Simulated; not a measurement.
Debugging a phonon calculation by linear response of HfBe5, space group P6/mmm (unnamed code through its Python package).

`hfbe5.extxyz`
```text
6
Lattice="4.51940234 0.0 0.0 -2.25970117 3.91391724 0.0 0.0 0.0 3.43969043" Properties=species:S:1:pos:R:3 pbc="T T T"
Hf    0.00000000    0.00000000    0.00000000
Be   -0.00000002    2.60927817    0.00000000
Be    2.25970119    1.30463907    0.00000000
Be    2.25970117    0.00000000    1.71984522
Be    1.12985059    1.95695862    1.71984522
Be   -1.12985059    1.95695862    1.71984522
```

Script `dfpt_hfbe5.py`:
```python
"""Zone-centre and zone-boundary phonons of HfBe5 by linear response."""

from pathlib import Path

import dft
import numpy as np


def main() -> None:
    hfbe5 = dft.Crystal.from_extxyz("hfbe5.extxyz")

    base = (
        hfbe5.calculation()
        .functional("lda")
        .basis(420)
        .occupations("Methfessel-Paxton", width=0.1)
        .scf(max_iterations=3)
        .kpoints(8, 8, 10)
        .phonons("dfpt", points=[(0, 0, 0), (0.5, 0.5, 0), (0.5, 0.5, 0.5)])
    )
    done = base.run(threads=1, runs_dir="runs")
    ph = done.phonons

    for q in ph.qpoints:
        thz = np.asarray(q.omega_inv_cm) / 33.35641
        print("q = ({:.2f}, {:.2f}, {:.2f})".format(*q.q_frac), np.round(thz, 2) + 0.0, "THz")


if __name__ == "__main__":
    main()
```

```console
$ python dfpt_hfbe5.py
Traceback (most recent call last):
  File "dfpt_hfbe5.py", line 30, in <module>
    main()
    ~~~~^^
  File "dfpt_hfbe5.py", line 21, in main
    done = base.run(threads=1, runs_dir="runs")
  ...
dft.NonConvergedError: did not converge after 3 iterations: onsite_residual = 1.61e-3 (threshold 1.00e-11), under the density mixer `msr1`, which `scf.mixing.algorithm: auto` chose by the deck's other keys (type `scf.mixing.algorithm: msr1` to keep it); raise `scf.max_iter`, which need not help a stalled SCF, or adjust the mixing (`scf.mixing`) or, under a smearing, its width (`scf.occupations.width`, in either direction: another width is another result); this SCF holds its density and magnetisation to the symmetry operations that it keeps, and cannot end on a state that breaks one of them: if the state sought breaks one, re-run with `crystal.symmetry.detect: false`, without `crystal.symmetry.time_reversal: true`, on a non-collinear deck whose state breaks time reversal, with `crystal.symmetry.time_reversal: false` beside it (there exact exchange or a DFT+U term alone can polarise the run; a magnetic state wants starting moments), where the deck allows it (that run may end on another state, and need not converge either); this run sums exchange and correlation on more points than the dense box has (`basis.xc_grid`), where a deck that converges on the dense box may not converge: [...]
```
(Library frames cut from the traceback.)

Why does it end like this?

The fault: the SCF is allowed too few iterations. The change:

```diff
--- before
+++ after
@@ -16,3 +16,2 @@
         .occupations("Methfessel-Paxton", width=0.1)
-        .scf(max_iterations=3)
         .kpoints(8, 8, 10)
```

With that change:

`python dfpt_hfbe5.py` gives:
```text
q = (0.00, 0.00, 0.00) [ 0.    0.    0.    7.12  9.07  9.07 12.67 12.98 12.98 14.2  14.2  15.88
 15.88 16.13 18.39 18.47 18.47 20.58] THz
q = (0.50, 0.50, 0.00) [ 2.74  2.76  4.07  9.62 10.26 11.27 12.19 12.56 12.87 13.1  13.83 13.9
 16.51 17.56 17.87 18.13 18.96 20.09] THz
q = (0.50, 0.50, 0.50) [ 2.18  3.48  4.52 10.41 11.18 11.77 12.17 12.35 12.39 13.57 14.52 14.78
 14.89 17.5  18.97 19.18 19.19 21.03] THz
```

Caveats:
- The run is spin-unpolarised.
- The cell isn't relaxed first, so the values belong to this volume.
- Spin-orbit coupling, which matters for elements this heavy, is left out.
- This cell is a computed structure, which may not be the phase found in nature.
- The structure is taken as given; imaginary modes can come from an unrelaxed or unstable start. Phonons of metals also depend on mesh and smearing.
- Run time: 7.9 min on 1 thread of Arm Neoverse V2 (shared host), peak memory 1.1 GiB.
